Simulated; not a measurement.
Set up this calculation, as the native input.

| Quantity | Value |
| --- | --- |
| Task | single point |
| Functional | PBEsol |
| Potentials or basis | built-in PAW |
| Cutoff | 420 eV (not typed: the program's choice for these potentials) |
| k mesh | 8 × 8 × 4 |
| Occupations | fermi-dirac, width 0.05 eV |
| Spin | collinear spin, ferromagnetic start |
| Starting moments | [0.0, 0.0, 3.0] μB |

CrBr2:

```xyz
3
Lattice="3.7447 -1.8311 0.0000 3.7447 1.8311 0.0000 -0.7268 0.0000 6.4659" Properties=species:S:1:pos:R:3 pbc="T T T"
Br    2.0956    0.0000    4.9579
Br    4.6669    0.0000    1.5080
Cr    0.0000    0.0000    0.0000
```

The cell is a database's computed one.

These files were run (other wordings do the same):

input.yaml

```yaml
crystal:
  lattice:
    - [3.744669, -1.831055, 0.0]
    - [3.744669, 1.831055, 0.0]
    - [-0.726847, 0.0, 6.465946]
  atoms:
    - { symbol: Br, position: [0.354226, 0.354226, 0.766772] }
    - { symbol: Br, position: [0.645774, 0.645774, 0.233228] }
    - { symbol: Cr, position: [0.0, 0.0, 0.0], spin: 3.0 }
hamiltonian:
  xc: pbesol
  pseudopotentials: { kind: paw }
magnetization:
  spin_polarized: true
kpoints:
  mp_grid: { grid: [8, 8, 4] }
scf:
  occupations: { method: fermi_dirac, width: 0.05 }
output:
  forces: true
  stress: true
  eigenvalues: true
  write_density: true
  write_potential: true
  elf: true
  volumetric_format: npy
```

Potentials or basis: built-in PAW.

The run is started by

```bash
$ dft run input.yaml --threads 2 --pin off --max-ram 5632MiB --backend cpu --events-out ev --progress --plain --runs-dir out
```

Results of the run:

```json
{
 "Pressure": "-2.4 GPa",
 "Largest force": "0.395 eV/Å",
 "Band gap on the k mesh": "0.40 eV, indirect (least direct gap 0.61 eV)",
 "Net moment": "4.00 μB per cell",
 "Absolute moment": "4.21 μB per cell",
 "Site moments": "Br -0.02; Cr +3.50 μB"
}
```

Caveat: this functional lacks dispersion, which binds the layers, so the pressure and a relaxed spacing across them are unreliable; the PAW data sets come from PBE, with cores solved anew for the run's functional, which leaves a small shift of forces and pressure.

It took 10 s on 2 threads of Arm Neoverse V2 (shared host), peak memory 0.5 GiB.
